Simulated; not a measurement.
Runs of the program on ZrTiN2. The structure is tetragonal, space group P4/mmm (No. 123). Conventional cell: a = 3.159 Å, b = 3.159 Å, c = 4.460 Å, α = 90.00°, β = 90.00°, γ = 90.00°. Zr (site symmetry 4/mmm) is surrounded by 6 N at 2.23 Å. Around Ti (site symmetry 4/mmm) lie 6 N at 2.23 Å. N (site symmetry 4/mmm) is surrounded by 2 Ti at 2.23 Å and 4 Zr at 2.23 Å. N (site symmetry 4/mmm) is surrounded by 2 Zr at 2.23 Å and 4 Ti at 2.23 Å. The cell comes from a database or a generator and needn't be the stable form of this composition.

| level | U | hubbard projectors | double counting | gap on the mesh (eV) | pressure (GPa) |
| --- | --- | --- | --- | --- | --- |
| PBEsol+U | Ti d U = 6 eV, Zr d U = 6 eV | ortho-atomic (the default) | fll (the default) | none | (c) |
| PBEsol+U | Ti d U = 1 eV, Zr d U = 1 eV | ortho-atomic (the default) | fll (the default) | none | -8.7 |
| PBEsol | - | - | - | none | -9.9 |
| PBEsol+U | Ti d U = 4 eV, Zr d U = 4 eV | ortho-atomic (the default) | fll (the default) | none | -4.5 |
| PBEsol+U | Ti d U = 3 eV, Zr d U = 3 eV | ortho-atomic (the default) | fll (the default) | none | (a) |
| PBEsol+U | Ti d U = 2 eV, Zr d U = 2 eV | ortho-atomic (the default) | fll (the default) | none | -7.4 |
| PBEsol+U | Ti d U = 8 eV, Zr d U = 8 eV | ortho-atomic (the default) | fll (the default) | none | 4.4 |
| PBEsol+U | Ti d U = 5 eV, Zr d U = 5 eV | ortho-atomic (the default) | fll (the default) | none | (b) |

Alike in all rows: task projected density of states; potentials or basis built-in PAW; no spin polarisation; cell as given; k mesh 8 × 8 × 6; cutoff (eV) 420; smearing fermi-dirac 0.05 eV.

Question: Fill in the values left out.

Answer: (a) -6.1; (b) -2.9; (c) -0.7.

Caveats: the PAW data sets come from PBE, with cores solved anew for the run's functional, which leaves a small shift of forces and pressure; the density of states is complete only up to the lowest level of the last band computed; U without spin polarisation on a metal has little footing (some runs).

A k mesh can miss the band edges, and the runs leave out spin-orbit coupling on Zr.

A gap of «none» marks a metal or a gap under the smearing width.

Time and hardware: 8 timed runs behind this (inputs of 4 atoms) needed 1.8 to 3.1 s of wall time each (median 3 s), on 2 threads of AMD EPYC 9R45 (Zen 5). Launch command: `dft run input.yaml --threads 2 --pin off --max-ram 5632MiB --backend cpu --events-out ev --progress --plain --runs-dir out`. The hosts were shared, so the times are rough. The program was a development build.
